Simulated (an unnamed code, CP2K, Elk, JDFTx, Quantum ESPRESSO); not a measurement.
## WS2: programs and potentials compared

```xyz
3
Lattice="3.1835 0.0000 0.0000 -1.5918 2.7570 0.0000 0.0000 0.0000 16.9506" Properties=species:S:1:pos:R:3 pbc="T T T"
W     0.0000    0.0000    0.0000
S     0.0000    1.8380    1.5595
S     0.0000    1.8380   15.3911
```

Measurements of this composition are mostly on another form, of space group No. 194.

The cell holds a layer with vacuum beside it, so values per volume hang on the cell's height.

Alike in all runs: task band structure; functional LDA; k mesh 10 × 10 × 2; occupations fermi-dirac, width 0.05 eV; no spin polarisation; no spin-orbit coupling. LDA stands for any of its common fits. Gaps are the smaller of the mesh's and the band path's.

| program and potentials | plane-wave cutoff (eV) | notes | band gap (eV) | largest force (eV/Å) |
| --- | --- | --- | --- | --- |
| Elk, all-electron APW+lo | - | - | 1.77 | 0.364 |
| unnamed code, all-electron LAPW, scalar-relativistic | - | - | 1.77 | 0.402 |
| Quantum ESPRESSO, GBRV 1.5 LDA | 762 | - | ? | ? |
| Quantum ESPRESSO, PseudoDojo 0.4.1 SR LDA standard | 952 | - | 1.77 | 0.435 |
| JDFTx, PseudoDojo-SR-LDA-0.4.1-standard | 952 | - | 1.77 | - |
| CP2K, GTH_POTENTIALS W GTH-PADE-q14, S GTH-PADE-q6; TZVP-MOLOPT-PBE-GTH basis | - | atomic basis | 1.79 | 0.732 |

Q: Estimate from the other rows what the run with Quantum ESPRESSO, GBRV 1.5 LDA gave.

A: Band gap 1.77 eV; largest force 0.358 eV/Å. The other rows, which needn't bracket it: band gap 1.77 to 1.79; largest force 0.364 to 0.732.

Run times: LDA band structure in CP2K, 19 s on 2 threads. The times give a sense of scale. The hosts were shared, so the times are rough. The unnamed code was a development build. Quantum ESPRESSO was version 7.5.
